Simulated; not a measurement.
Phonons of LiPd (Pm-3m)

```xyz
2
Lattice="2.9392 0.0000 0.0000 0.0000 2.9392 0.0000 0.0000 0.0000 2.9392" Properties=species:S:1:pos:R:3 pbc="T T T"
Li    0.0000    0.0000    0.0000
Pd    1.4696    1.4696    1.4696
```

The conventional cell has a = 2.939 Å, b = 2.939 Å, c = 2.939 Å, α = 90.00°, β = 90.00°, γ = 90.00°. Li (atom 1) is surrounded by 8 Pd at 2.55 Å. Around Pd (atom 2) lie 8 Li at 2.55 Å.

Unless marked otherwise, the numbers come from PBEsol, all-electron LAPW, scalar-relativistic. k mesh 12×12×12, Fermi-Dirac smearing of 0.050 eV, basis error target 0.5 meV/atom. The cell was relaxed by PAW under this functional.

Atoms are displaced by 0.01 Å in the smallest supercells that hold the wave vectors of a 2×2×2 mesh. Negative values stand for unstable modes.

(1) What are the phonon energies at the solved wave vectors, in cm⁻¹?

(2) Is the structure dynamically stable at these wave vectors?

(3) How do the optical zone-centre modes decompose, and which are active?

(4) How well do frozen-core PAW files reproduce these all-electron values?

(5) The cell is scaled evenly to 24.629 and 26.152 Å³ (from 25.390), with free atoms relaxed and the shape held. What are the mode Grüneisen parameters γ = −d ln ω/d ln V?

## Answers

(1) 

| q | point | modes (cm⁻¹) |
| --- | --- | --- |
| 0.000 0.000 0.000 | Gamma | 392.8 (×3) |
| 0.500 0.000 0.000 | X | 100.3 (×2), 127.9, 374.0 (×2), 454.4 |
| 0.500 0.500 0.000 | M | 83.5 (×2), 107.7, 373.7, 430.2 (×2) |
| 0.500 0.500 0.500 | R | 138.8 (×3), 425.1 (×3) |

(2) Yes, no mode is unstable there; wave vectors off this mesh aren't tested.

(3) Point group m-3m: Γ_opt = T1u.

| label | cm⁻¹ | activity | mostly |
| --- | --- | --- | --- |
| T1u | 392.8 | IR | Li (94 %) |

In a metal the activity is that of symmetry alone; free carriers screen the infrared modes.

(4) With a cutoff of 420 eV and displacements of 0.0025 Å, the r.m.s. difference over the modes is 0.2 cm⁻¹; the largest difference is 454.9 (PAW) against 454.4 cm⁻¹ (LAPW).

(5) For the highest mode, 472.6 cm⁻¹ in the small cell and 437.4 in the large one give γ ≈ 1.29. From the change of the dynamical matrix on each mode:

| point | cm⁻¹ | γ |
| --- | --- | --- |
| Gamma | 392.8 | 1.40 |
| X | 100.3 | 1.11 |
| X | 127.9 | 2.90 |
| X | 374.0 | 1.32 |
| X | 454.4 | 1.30 |
| M | 83.5 | 3.40 |
| M | 107.7 | 0.98 |
| M | 373.7 | 1.37 |
| M | 430.2 | 1.42 |
| R | 138.8 | 2.45 |
| R | 425.1 | 1.18 |

Weighted by the modes' heat capacities at 300 K, the mean on this mesh is 1.80; it moves with the q mesh, and a coarse one overweights the zone boundary.

Limits of these numbers: responses of metals move with mesh and smearing; the frozen-core PAW files of the compared runs were fitted under PBE, their cores solved anew for this functional.

Timing: of two of the runs behind this (PBEsol phonon), the shorter took 85 s of wall time and the longer 14 min, on one thread of Intel Xeon Platinum 8488C (Sapphire Rapids). Launch command: `dft run input.yaml --threads 1 --pin off --max-ram 3072MiB --backend cpu --events-out ev --progress --plain --runs-dir out`. The hosts were shared, so the times are rough. The program was a development build.
